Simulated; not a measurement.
**K2PtCl4 (P4/mmm): one cell, many starting occupations**

How far apart do the states of K2PtCl4 (P4/mmm) lie when only the starting occupations change? Cell and atoms stay fixed.

Program: an electronic-structure code. Level of theory: DFT LDA without U, plane waves, PAW, no spin–orbit coupling unless a run says so. These are calculated values, not measurements.

## 1. The structure to begin with

Symmetry: P4/mmm, No. 123, tetragonal system. The conventional cell has a = 7.024 Å, b = 7.024 Å, c = 4.147 Å, α = 90.00°, β = 90.00°, γ = 90.00°. Around K (site symmetry mmm) lie 8 Cl at 3.24 Å. Pt (site symmetry 4/mmm) has 4 Cl at 2.31 Å as nearest neighbours. Cl (site symmetry m2m) is surrounded by 1 Pt at 2.31 Å and 4 K at 3.24 Å.

Coordinates:

```
CELL_PARAMETERS angstrom
7.02400 0.00000 0.00000
0.00000 7.02400 0.00000
0.00000 0.00000 4.14700
ATOMIC_POSITIONS crystal
K 0.00000 0.50000 0.50000
K 0.50000 0.00000 0.50000
Pt 0.00000 0.00000 0.00000
Cl 0.23230 0.23230 0.00000
Cl 0.76770 0.23230 0.00000
Cl 0.76770 0.76770 0.00000
Cl 0.23230 0.76770 0.00000
```

Magnetic order typed: ferromagnetic.

The runs: from atoms, symmetry kept, no search; natural orbitals of the symmetric run, filled by rank; random orbitals: single harmonics, first filling; random orbitals: fully mixed, first filling; random orbitals: drawn by pairs, first filling; from atoms, default search.

## 2. From atoms, symmetry kept, no search

The input, input.yaml:

```yaml
crystal:
  lattice:
    - [7.02400022, 0.0, 0.0]
    - [0.0, 7.02400022, 0.0]
    - [0.0, 0.0, 4.14700013]
  atoms:
    - { symbol: K, position: [0.0, 0.5, 0.5] }
    - { symbol: K, position: [0.5, 0.0, 0.5] }
    - { symbol: Pt, position: [0.0, 0.0, 0.0], spin: 2.0 }
    - { symbol: Cl, position: [0.2323, 0.2323, 0.0] }
    - { symbol: Cl, position: [0.7677, 0.2323, 0.0] }
    - { symbol: Cl, position: [0.7677, 0.7677, 0.0] }
    - { symbol: Cl, position: [0.2323, 0.7677, 0.0] }
basis:
  ecutwfc: 420
  ecutrho_ratio: 4
kpoints:
  mp_grid: { grid: [3, 3, 5] }
hamiltonian:
  xc: lda
scf:
  occupations: { method: gaussian, width: 0.05 }
  lower_state_search: "off"
  max_iter: 150
output:
  forces: true
  stress: true
  eigenvalues: true
  populations: true
  hubbard: { sites: [{ site: 2, l: d }] }
magnetization:
  spin_polarized: true
```

On the command line:

```console
$ dft run input.yaml --threads 4 --pin off --max-ram 6144MiB --backend cpu --events-out ev --progress --plain --runs-dir out
```

The log of the run (excerpt; [...] marks lines left out):

```text
Warning: RAYON_NUM_THREADS=4 ignored (pool sized by the plan → 4); use --threads N
[...]
Pseudopotentials: kind: paw
Pseudopotential: K, paw, valence charge 9, recommended cutoff 420 eV (normal), K.paw
Pseudopotential: Pt, paw, valence charge 18, recommended cutoff 420 eV (normal), Pt.paw
Pseudopotential: Cl, paw, valence charge 7, recommended cutoff 420 eV (normal), Cl.paw
Functional definition: SPW92
[...]
Crystal: 7 atoms, lattice volume = 204.599 Å³
Basis set: ecut = 420 eV, 4009 PW (Γ)
Bands: 40, of which v1, the nominal top of the filled ones, is band 32 counted from 1 (31 counted from 0)
Symmetry: 16 space group operations
Space group: P4/mmm (ITA 123), of the structure as read, at distance tolerance 5.9e-5 Å
Magnetic group: BNS 123.339 (UNI 999), of the structure as read, at distance tolerance 5.9e-5 Å
k-points: 9 of 45
[...]
WARN: the starting moments were not kept: the SCF closed with an absolute magnetisation of 2.5e-6 μB, where they sum to 2 μB in size (1 site). That is at most 0.1 of that sum. Measured as dr2_m measures the in/out step, that magnetisation stands 4.6e-13 eV from none, at or under the [...]
        0.000000       0.000000      -1.646940
  P = ⅓ Tr σ = -2.4256 GPa (-24.256 kbar)
--- Band table (eV; the first three rows and the last of 18) ---
[...]
--- Löwdin populations: 7 sites ---
  site symbol       q [e]    m [muB]
     0      K      8.2670    -0.0000
     1      K      8.2670    -0.0000
     2     Pt     17.5675     0.0000
     3     Cl      7.4010     0.0000
     4     Cl      7.4010     0.0000
     5     Cl      7.4010     0.0000
     6     Cl      7.4010     0.0000
  spilling = 0.004600 (of n_electrons = 64.000000)
--- Occupation matrices: 1 shell (Löwdin-built; ε = 2.00e-2, provisional) ---
  Pt2 d_5D: site group D4h (4/mmm)
  Pt2 d_5D up     Tr n = 4.4138  λ = 0.520 0.926 0.986 0.991 0.991  [xy 1.00 B2g(1.00) | z2 1.00 A1g(1.00) | 3× xz 0.33 Eg(0.67)]
  Pt2 d_5D dn     Tr n = 4.4138  λ = 0.520 0.926 0.986 0.991 0.991  [xy 1.00 B2g(1.00) | z2 1.00 A1g(1.00) | 3× xz 0.33 Eg(0.67)]
  Tr n, λ and their labels are of the run-group-symmetrised matrices; stabiliser: 32 of 32 elements of G0×{1,Θ} (closed), max defect 1.6e-7 at τ = 4.2e-3
```

It took 4.4 s on 4 threads of Arm Neoverse V1, shared host; peak memory 0.59 GiB.

End state: a gap on the mesh of 1.99 eV, pressure -2.4 GPa, no moment over 0.05 μB in any sphere, largest force component 0.24 eV/Å, 16 symmetry operations imposed.

How the shells are filled (orbitals counted by the eigenvalues of the occupation matrices):

```csv
shell,channel,electrons,over 0.8,0.2 to 0.8,under 0.2
Pt 5d (atom 3),up,4.41,4,1,0
Pt 5d (atom 3),down,4.41,4,1,0
```

(Continued in part 2 of 3.)
